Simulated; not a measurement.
# TaRu: a sweep of one setting

```yaml
crystal:
  lattice:
    - [3.05300, 0.00000, 0.00000]
    - [0.00000, 3.05300, 0.00000]
    - [0.00000, 0.00000, 3.38900]
  atoms:
    - { symbol: Ta, position: [0.50000, 0.50000, 0.50000] }
    - { symbol: Ru, position: [0.00000, 0.00000, 0.00000] }
```

Atom numbers follow the list: Ta1, Ru2.

The conventional cell has a = 3.053 Å, b = 3.053 Å, c = 3.389 Å, α = 90.00°, β = 90.00°, γ = 90.00°. Around Ta (atom 1) lie 8 Ru at 2.74 Å and 4 Ta at 3.05 Å. Around Ru (atom 2) lie 8 Ta at 2.74 Å and 4 Ru at 3.05 Å.

The cell is COD entry 1523017, as deposited and not checked against the literature; nothing was relaxed.

Spin polarisation is left out, and whether a magnetic state lies lower isn't shown here.

No spin–orbit coupling, which matters for the heavy atoms here.

These are results of DFT, PBE, PAW with the program's default frozen-core files, scalar-relativistic, not measurements.

Numerical set-up: a Γ-centred 13×13×12 k mesh, Fermi–Dirac smearing of 0.08 eV, cutoff 420 eV, no spin polarisation. One setting is then changed at a time.

P includes the program's estimate of the Pulay (finite-basis) term, listed apart; without it the pressure would be far more sensitive to the cutoff.

```csv
PAW cutoff (eV),free energy less the base's (meV/atom),P (GPa),Pulay term in P (GPa),Vzz Ru2 (10²¹ V/m²)
420 (base),0.0,3.26,0.07,1.82
150,26729,-60.93,805.09,5.02
300,?,3.44,8.46,1.76
350,6.9,3.28,0.84,1.83
500,-1.4,3.25,0.03,1.82
800,?,3.24,0.00,1.82
```

Fill in "free energy less the base's (meV/atom)" for the row "800".

-2.0.

What belongs in the row "300", column "free energy less the base's (meV/atom)"?

87.8.

Time and hardware: 6 timed runs behind this (inputs of 2 atoms) took 4.2 to 23 s of wall time each (median 6.8 s), on one thread (processor not recorded). The program was a development build.
